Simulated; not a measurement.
AgNbO3 (Pm-3m) from a database structure, relaxed with r2SCAN, was run under altered settings. All numbers are computed, without spin polarisation but where a row says otherwise.

```
Nb Ag O
1.0
     3.96146    0.00000    0.00000
     0.00000    3.96146    0.00000
     0.00000    0.00000    3.96146
Nb Ag O
1 1 3
Direct
  0.00000 0.00000 0.00000
  0.50000 0.50000 0.50000
  0.50000 0.00000 0.00000
  0.00000 0.50000 0.00000
  0.00000 0.00000 0.50000
```

The base run's other keys:
```yaml
kpoints:
  mp_grid: { grid: [4, 4, 4] }
hamiltonian:
  xc: hse06
scf:
  occupations: { method: fixed }
  n_extra_bands: 5
```

It takes 14 iterations with 1213 plane waves at 420 eV and 10 k points, and leaves a mean stress of -1.78 GPa. The gap over this mesh is 2.700 eV. It ran on 4 threads of Arm Neoverse N1, with other jobs on the host.

Outcomes, with energy and stress as changes against the base:
```tsv
setting	outcome	ΔF (meV/atom)	Δ mean stress (GPa)	gap on the mesh (eV)	iterations	wall time
PBE hybrid, exx coeff 0.3, omega 0.2078 1/Å	converged	–	-1.2	2.979	16	20 s
hamiltonian.pseudopotentials: nc (cutoff then 1240 eV)	converged	–	+1.0	2.664	19	66 s
```
A dash marks a value that wasn't obtained or can't be compared. Stress is positive in compression. The base took 18 s.

- PBE hybrid, exx coeff 0.3, omega 0.2078 1/Å. That is 30 % exact exchange, screened with ω = 0.2078 1/Å, against HSE06's 25 % screened at 0.208 1/Å. The mean stress moves by -1.2 GPa and the gap on the mesh by +0.279 eV (to 2.979). Totals of different functionals aren't comparable.
- hamiltonian.pseudopotentials: nc. Another set of potentials replaces the default one; the cutoff becomes 1240 eV and the cell holds 50 electrons (base 50). The mean stress moves by +1.0 GPa and the gap on the mesh by -0.036 eV (to 2.664). Totals and absolute levels hang on the potentials; gap and stress can be compared.

The runs are scalar-relativistic, without spin-orbit coupling.

The stress of a hybrid is loosely converged in these runs.

The meshes of the hybrids are coarse, so their gaps aren't converged to the digits shown.
